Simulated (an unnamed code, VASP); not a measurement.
**YbH3 in VASP and in the unnamed code**

```
CELL_PARAMETERS angstrom
0.00000 2.54072 2.54072
2.54072 0.00000 2.54072
2.54072 2.54072 0.00000
ATOMIC_POSITIONS crystal
Yb 0.00000 0.00000 0.00000
H 0.75000 0.75000 0.75000
H 0.25000 0.25000 0.25000
H 0.50000 0.50000 0.50000
```

Alike in both runs: functional PBE; k mesh 16 × 16 × 16; occupations gaussian, width 0.1 eV; no spin polarisation.

The unnamed code relaxed the structure, and its values are those at the end. VASP's run is a single point on that final structure, the one shown.

|  | VASP | unnamed code |
| --- | --- | --- |
| version | VASP 6.6.1 | unnamed code |
| potentials or method | VASP PAW PBE potentials, release 64 (Yb, H) | scalar-relativistic, plane waves, PAW |
| plane-wave cutoff (eV) | 520 | 420 |
| valence electrons in the cell | 27 | 27 |

|  | VASP | unnamed code | unnamed code less VASP |
| --- | --- | --- | --- |
| gap on the k mesh at the Fermi level (eV) | none | none | - |
| pressure (GPa) | -0.2 | 0.0 | +0.25 |

A gap of «none» marks a metal or a gap that the smearing closes.

Caveats: without U or exact exchange the f levels are misplaced, which can close gaps and shift moments and volumes. The runs have no spin-orbit coupling, so splittings on Yb are missing. Spin polarisation is off, so any magnetic state and its effect on volume and gap are missing.

Run times:

- unnamed code: 7 s of wall time on 1 thread of an Intel Xeon 6975P-C (Granite Rapids), started by `dft run input.yaml --threads 1 --pin off --max-ram 2048MiB --backend cpu --events-out ev --progress --plain --runs-dir out`.

Each time is that of a single run on a host shared with other jobs, which can slow it. The unnamed code's time covers its whole relaxation, of 2 steps. The unnamed code was a development build.
